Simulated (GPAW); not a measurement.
Runs of GPAW 26.7.0 on CaSe. Symmetry: Fm-3m, No. 225, cubic system. Conventional cell: a = 5.912 Å, b = 5.912 Å, c = 5.912 Å, α = 90.00°, β = 90.00°, γ = 90.00°. Se (site symmetry m-3m) is surrounded by 6 Ca at 2.96 Å. Around Ca (site symmetry m-3m) lie 6 Se at 2.96 Å. 

```tsv
task	level	potentials or basis	cell	optimizer	fmax	max steps	convergence	band path	gap on the mesh (eV)	pressure (GPa)	V0 of scaled cells (Å³/atom)	B0 (GPa)
relaxation of the atoms	PBE	GPAW PAW data sets (gpaw-data 1.2.1), pw	atoms relaxed from: strain = 0.02	BFGS	0.02 eV/Å	60	density=1e-05 forces=0.0001	-	(a)	-	-	-
equation of state	LDA	the program's PAW data sets (release 1.2.1) made for this functional, pw	as given	-	-	-	-	-	-	-	24.43	57
single point	TB-mBJ	GPAW PAW data sets for LDA (gpaw-data 1.2.1), pw	as given	-	-	-	-	-	2.85	-	-	-
band structure	r2SCAN	GPAW PAW data sets (gpaw-data 1.2.1), pw	as given	-	-	-	-	GXWKGLUWLK,UX	(b)	0.8	-	-
band structure	LDA	the program's PAW data sets (release 1.2.1) made for this functional, pw	as given	-	-	-	-	GXWKGLUWLK,UX	1.89	-2.9	-	-
equation of state	PBEsol	PAW data sets generated in the run's folder for this functional, pw	as given	-	-	-	-	-	-	-	25.41	52
```

Alike in all rows: no spin polarisation; k mesh 8 × 8 × 8; cutoff (eV) 600; smearing fermi-dirac 0.05 eV.

Task: Estimate the missing entries.

Result: (a) 2.09; (b) 2.51.

Caveats: the PAW data sets were made with another functional, which shifts forces and pressure a little (some runs); the density grid can change from cell to cell, which puts small steps into energies and stress (some runs); the relaxation stopped at its first step, so nothing moved (some runs); the real-space grid changes only in steps as the cell moves (some runs); a model potential gives levels but no total energy (some runs).

A k mesh can miss the band edges, and the runs leave out spin-orbit coupling on Se.

Wall-clock times with 2 atoms in the input: PBE relaxation, 27 s; TB-mBJ single point, 31 s; LDA band structure, 56 s; LDA equation of state, 84 s; PBEsol equation of state, 89 s; r2SCAN band structure, 2.9 min. They ran on one thread of Arm Neoverse V2 or Intel Xeon Platinum 8488C (Sapphire Rapids). Each time covers all that its run computed. The hosts were shared with other jobs.
